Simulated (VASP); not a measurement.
# ZrSe₂, relaxation with set parts of the cell free: which settings are enough?

ZrSe₂, sheet, 3 atoms in the cell. PBE with D3(BJ), constrained relaxation; PAW potentials Se, Zr_sv (PBE set). VASP 6.6.1.

Wanted: in-plane lengths a, b within 0.2 %.

The series start from Vacuum (Å): 12; Cutoff ENCUT (eV): 300; k mesh: 5 × 5 × 1; EDIFFG: -0.01. Each series keeps the choices made before it, and each single choice may use up half of a tolerance. Times cover all steps of a run.

## Vacuum (Å)

| Vacuum (Å) | In-plane lengths a, b, largest deviation against the largest value | Time (s) |
|---|---|---|
| 8 | 0.029 % | 70 |
| 12 | 0.0074 % | 106 |
| 16 | 0.00027 % | 124 |
| 20 (reference) | 0 % | 156 |

Chosen: 8, the loosest value from which every tighter one stays within half of the tolerance.

## Cutoff ENCUT (eV)

| Cutoff ENCUT (eV) | In-plane lengths a, b, largest deviation against the largest value |
|---|---|
| 200 | 4.2 % |
| 250 | 0.027 % |
| 300 | 0.1 % |
| 350 | 0.1 % |
| 400 (reference) | 0 % |

Chosen: 400; the next looser run is off by more than half of the tolerance, so convergence isn't shown beyond this value.

## k mesh

| k mesh | In-plane lengths a, b, largest deviation against the largest value |
|---|---|
| 3 × 3 × 1 | 1.3 % |
| 4 × 4 × 1 | 0.61 % |
| 5 × 5 × 1 | 0.4 % |
| 7 × 7 × 1 | 0.096 % |
| 9 × 9 × 1 (reference) | 0 % |

Chosen: 7 × 7 × 1.

## EDIFFG

| EDIFFG | In-plane lengths a, b, largest deviation against the largest value | Time (s) |
|---|---|---|
| -0.05 | 0.02 % | 106 |
| -0.02 | 0.02 % | 108 |
| -0.01 | 0.03 % | 129 |
| -0.005 (reference) | 0 % | 188 |

Chosen: -0.05.

The chosen run and the next tighter one took the same steps, so the threshold itself isn't tested here.

## All choices together

| Input | In-plane lengths a, b, largest deviation against the largest value | Time (s) |
|---|---|---|
| cell relaxed without constraints, so the vacuum is free to shrink (naive) | crashed | 225 |
| chosen settings | 0.066 % | 106 |
| reference settings throughout | 0 % | 830 |

The chosen settings stay within the tolerance of the reference run, but the reference itself isn't shown to be converged in: Cutoff ENCUT (eV).

Values of the reference run: In-plane lengths a, b: 3.756, 3.756 Å.

## The input

INCAR.step1:
```
SYSTEM = ZrSe2
PREC = Accurate ; ENCUT = 400
EDIFF = 1E-7 ; ISMEAR = 0
SIGMA = 0.05 ; LREAL = .FALSE.
LASPH = .TRUE. ; NELM = 100
ALGO = Normal ; LWAVE = .FALSE.
LCHARG = .FALSE. ; GGA = PE
IVDW = 12 ; IBRION = 2
NSW = 50 ; ISIF = 3
EDIFFG = -0.05 ; POTIM = 0.5
LATTICE_CONSTRAINTS = .TRUE. .TRUE. .FALSE. ; ISYM = 0
KPAR = 2
```

INCAR.step3, as INCAR.step1 but for:
```
- IBRION = 2
- NSW = 50
- ISIF = 3
- EDIFFG = -0.05
- POTIM = 0.5
- LATTICE_CONSTRAINTS = .TRUE. .TRUE. .FALSE.
+ NSW = 0
+ ISIF = 2
```

KPOINTS:
```
Automatic mesh
0
Gamma
  7 7 1
  0 0 0
```

POSCAR.step1:
```
ZrSe2
1.0
   -1.9369800000     -3.3549470000      0.0000000000
    3.8739600000      0.0000000000      0.0000000000
    0.0000000000      0.0000000000     11.0933230000
Se Zr
2 1
Direct
    0.9996330000      0.0049470000      0.6394393800
    0.6657120000      0.3279610000      0.3605939000
    0.3346550000      0.6670920000      0.4999667200
```

POSCAR.step3:
```
ZrSe2
1.0
   -1.8788618758     -3.2548297800      0.0000000000
    3.7582270060     -0.0002925169      0.0000000000
    0.0000000000      0.0000000000     11.0933230000
Se Zr
2 1
Direct
    0.9997641117      0.0004069560      0.6437588371
    0.6664655322      0.3328502261      0.3562472836
    0.3337703561      0.6667428179      0.4999938793
```

Commands (each step's output is kept before the next begins):
```
cat potpaw_PBE.64/Se/POTCAR potpaw_PBE.64/Zr_sv/POTCAR > POTCAR
cp INCAR.step1 INCAR
cp POSCAR.step1 POSCAR
mpirun -np 4 vasp_std > vasp.out
cp CONTCAR POSCAR
mpirun -np 4 vasp_std > vasp.out
# POSCAR: the CONTCAR of the step before
cp INCAR.step3 INCAR
cp POSCAR.step3 POSCAR
mpirun -np 4 vasp_std > vasp.out
```

The chosen input took VASP 6.6.1 106 s on 4 cores (Intel Xeon Platinum 8259CL @ 2.50GHz (Skylake/Cascade Lake)), a shared host.
